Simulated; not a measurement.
Calculation log, KTlO₂ (R-3m) (elastic constants by finite strains)

Computed with PBEsol, PAW on the program's default frozen-core files (fitted under PBE), scalar-relativistic; not a measurement.

The cell comes from a PAW relaxation under the same functional.

The structure is one entry of a database and needn't be the stable phase.

Command line:

```sh
dft run input.yaml --threads 2 --pin off --max-ram 5120MiB --backend cpu --events-out ev --progress --plain --runs-dir out
```

Input:

```yaml
crystal:
  lattice:
    - [1.72303280986, 0.99479345659, 6.05761771305]
    - [-1.72303280986, 0.99479345659, 6.05761771305]
    - [0.0, -1.98958691319, 6.05761771305]
  atoms:
    - { symbol: K, position: [0.5, 0.5, 0.5] }
    - { symbol: Tl, position: [0.0, 0.0, 0.0] }
    - { symbol: O, position: [0.732528888473, 0.732528888473, 0.732528888473] }
    - { symbol: O, position: [0.267471111527, 0.267471111527, 0.267471111527] }
kpoints:
  mp_grid: { grid: [8, 8, 8] }
scf:
  occupations: { method: fixed }
hamiltonian:
  xc: pbesol
  pseudopotentials: { kind: paw }
elastic:
  mode: relaxed_ion
  stencil: two_point
  amplitude: 0.005
```

The program printed:

```
Warning: RAYON_NUM_THREADS=2 ignored (pool sized by the plan → 2); use --threads N
Engine: dft, x86_64-unknown-linux-gnu
Pseudopotentials: kind: paw
Pseudopotential: K, paw, valence charge 9, recommended cutoff 420 eV (normal), K.paw
Pseudopotential: Tl, paw, valence charge 13, recommended cutoff 420 eV (normal), Tl.paw
Pseudopotential: O, paw, valence charge 6, recommended cutoff 420 eV (normal), O.paw
Functional definition: PBEsol
  exchange = pbesol_x
  correlation = pbesol_c
Crystal: 4 atoms, lattice volume = 62.299 Å³
Basis set: ecut = 420 eV, 1203 PW (Γ), exchange–correlation on 90×90×90 points (8 copies of the dense FFT grid, shifted against one another)
Bands: 21, of which v1, the nominal top of the filled ones, is band 17 counted from 1 (16 counted from 0)
Symmetry: 12 space group operations
Space group: R-3m (ITA 166), of the structure as read, at distance tolerance 4.0e-5 Å
k-points: 65 of 512
Non-local potential: K, projectors of the file, l = 0: 3, l = 1: 2, l = 2: 2
Non-local potential: Tl, projectors of the file, l = 0: 2, l = 1: 2, l = 2: 2, l = 3: 1
Non-local potential: O, projectors of the file, l = 0: 2, l = 1: 2, l = 2: 1
PAW form: soft (Blöchl's): semilocal exchange-correlation on the pseudo side does not see the compensation charge
PAW frozen core: K, regenerated for the run's functional, and the local potential with it (the file was generated under x = pbe(κ = 0.804, μ = 0.2195149727645171), c = pbe(β = 0.06672455060314922))
PAW frozen core: Tl, regenerated for the run's functional, and the local potential with it (the file was generated under x = pbe(κ = 0.804, μ = 0.2195149727645171), c = pbe(β = 0.06672455060314922))
PAW frozen core: O, regenerated for the run's functional, and the local potential with it (the file was generated under x = pbe(κ = 0.804, μ = 0.2195149727645171), c = pbe(β = 0.06672455060314922))
PAW one-centre angular grid: K, 110 points (default); XC on 64 Gauss nodes
[... 169 lines left out ...]
  atom   4  O      0.00000000     0.00000000     0.00003319
  max |Σ_I F_I| component: 6.78e-21 eV/Å
--- Stress (GPa, compression-positive) ---
       -0.001481       0.000000      -0.000000
        0.000000      -0.001481       0.000000
       -0.000000       0.000000      -0.003123
  P = ⅓ Tr σ = -0.0020 GPa (-0.020 kbar)
--- Elastic constants: 3 strain directions × 2 members + reference (group order 12) ---
  dense FFT box of the reference and of every strained cell: 45×45×45
  strains applied: 11, 33, 23; error gains: componentwise 1.00 (the most a stress slope's error grows in a printed constant), spectral 1.41 (1 for all six strains in a standard setting)
  C = ∂σ_k/∂η_j (tension-positive GPa; Voigt order 11 22 33 23 13 12):
       138.213     77.877     46.009     -3.248      0.000      0.000
        77.877    138.213     46.009      3.248      0.000      0.000
        46.032     46.032    126.086     -0.000      0.000      0.000
        -3.238      3.238     -0.000     31.637      0.000      0.000
        -0.000      0.000     -0.000     -0.000     31.637     -3.238
        -0.000      0.000     -0.000     -0.000     -3.248     30.168
  reference stress σ⁰ (GPa):      0.001      0.001      0.003     -0.000      0.000     -0.000
  C* (energy form; C + prestress term) asymmetry max|C*_kj − C*_jk| = 2.433e-2 GPa — a small one proves nothing (zero by symmetry where the batch's group is 432, −43m or m−3m); a large one is finite-difference/SCF noise where ...
  moduli (Voigt/Reuss/Hill, GPa): K = 82.48/80.97/81.73   G = 34.19/32.79/33.49   E = 88.41   ν = 0.320
  mechanically stable: yes (min eigenvalue of sym C = 27.58 GPa)
  strain η (Voigt 11):  stress-route row diagonal C_11 = 138.21 GPa, energy-path curvature d²(F+E_count+ΔE)/dδ²/Ω₀ = 137.66 GPa
         δ    σ_11 (GPa)             F (eV)   n_scf  n_hpsi   n_pw
    -5.000e-3      -0.7068      -13932.6794484       5   42092   1228   relax 5 steps, max|allowed force component| 1.16e-5 eV/Å
     5.000e-3       0.6754      -13932.6794372       5   42098   1238   relax 3 steps, max|allowed force component| 1.56e-5 eV/Å
  strain η (Voigt 33):  stress-route row diagonal C_33 = 126.09 GPa, energy-path curvature d²(F+E_count+ΔE)/dδ²/Ω₀ = 126.09 GPa
         δ    σ_33 (GPa)             F (eV)   n_scf  n_hpsi   n_pw
    -5.000e-3      -0.6329      -13932.6795000       5   18919   1232   relax 3 steps, max|allowed force component| 1.05e-5 eV/Å
     5.000e-3       0.6279      -13932.6794898       5   18336   1235   relax 3 steps, max|allowed force component| 3.93e-7 eV/Å
  strain η (Voigt 23):  stress-route row diagonal C_44 = 31.64 GPa, energy-path curvature d²(F+E_count+ΔE)/dδ²/Ω₀ = 31.66 GPa
         δ    σ_23 (GPa)             F (eV)   n_scf  n_hpsi   n_pw
    -5.000e-3      -0.1576      -13932.6799588       5   42097   1232   relax 5 steps, max|allowed force component| 5.70e-6 eV/Å
     5.000e-3       0.1588      -13932.6799603       6   44151   1232   relax 3 steps, max|allowed force component| 8.49e-7 eV/Å
```

The run converged.

**Elastic constants**

Elastic constants of a crystal by Kohn-Sham DFT: slopes of the stress over finite engineering strains of the given cell, Voigt indices, Cartesian axes as in the input.

| Item | Value |
| --- | --- |
| Pressure at rest | -0.002 GPa |
| Least elastic eigenvalue | 27.58 GPa |
| Elastically stable | yes |

| index | elastic (GPa) |
| --- | --- |
| 11 | 138.2 |
| 12 | 77.88 |
| 13 | 46.02 |
| 14 | -3.24 |
| 33 | 126.1 |
| 44 | 31.64 |

**Elastic moduli**

Hill averages of a grain aggregate, Debye temperature from the mean sound speed over directions.

- Bulk modulus: 81.73 GPa
- Shear modulus: 33.49 GPa
- Young modulus: 88.41 GPa
- Poisson ratio: 0.3197
- Bulk over shear modulus: 2.44
- Elastic anisotropy index: 0.2321
- Least young modulus: 75.32 GPa
- Largest young modulus: 106.5 GPa
- Longitudinal sound speed: 4149 m/s
- Transverse sound speed: 2136 m/s
- Elastic debye temperature: 284.1 K
- Linear compressibility (x, y, z): 3.48, 3.48, 5.391 1/TPa

### Strained cells

Stress of each strained cell less that at rest, tension positive.

```tsv
strain component	strain	stress xx (GPa)	stress yy (GPa)	stress zz (GPa)	stress yz (GPa)	stress xz (GPa)	stress xy (GPa)	relaxation steps
xx	-0.005	-0.7083	-0.3909	-0.2349	0.0128	0	0	5
xx	0.005	0.6739	0.3878	0.2255	-0.0196	0	0	3
zz	-0.005	-0.2358	-0.2358	-0.636	0	0	0	3
zz	0.005	0.2242	0.2242	0.6248	0	0	0	3
yz	-0.005	0.0144	-0.0169	-0.0031	-0.1576	0	0	5
yz	0.005	-0.0181	0.0156	-0.003	0.1588	0	0	3
```

Keep in mind: frozen-core PAW files fitted under PBE, their cores solved anew for the functional of the run; no spin-orbit coupling on heavy atoms.

Time and hardware: 61 s on 2 threads of Intel(R) Xeon(R) 6975P-C (Granite Rapids), with other jobs on the host, peak memory 0.6 GiB.
